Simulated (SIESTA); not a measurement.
Crystal: TiS2.

```
Ti S
1.0
     3.41200    0.00000    0.00000
    -1.70600    2.95488    0.00000
     0.00000    0.00000    5.69500
Ti S
1 2
Direct
  0.00000 0.00000 0.00000
  0.66667 0.33333 0.75000
  0.33333 0.66667 0.25000
```

Base run:

| Property | Result |
| --- | --- |
| Program | SIESTA 5.4.2 |
| Functional | PBE |
| Potentials or basis | PseudoDojo 0.4 standard (PBE files) |
| Basis | DZ (energy shift 0.003 Ry; two zetas on semicore shells) |
| Grid cutoff | 800 Ry |
| Energy shift | 0.003 Ry |
| k mesh | 9 × 9 × 5 |
| Occupations | fermi-dirac, width 0.05 eV |
| Spin | no spin polarisation |

Its results: band gap on the k mesh none (metal or under the smearing width); pressure 2.4 GPa.

Task: The run is repeated on the same cell with these changes: basis from DZ (energy shift 0.003 Ry; two zetas on semicore shells) to TZDP (energy shift 0.003 Ry; two zetas on semicore shells). What comes out?

Result: Band gap on the k mesh none (metal or under the smearing width); pressure 0.9 GPa.

Caveats: the basis of atomic orbitals isn't converged, which shifts pressures, moduli and gaps; the basis has no polarisation orbitals (some runs).

Of two timed runs behind this (PBE single point; inputs of 3 atoms), the shorter took 21 s of wall time and the longer 91 s, on one thread of Intel Xeon 6975P-C (Granite Rapids). Launch command: `siesta TiS2.fdf > TiS2.out 2>&1`. The hosts were shared with other jobs.
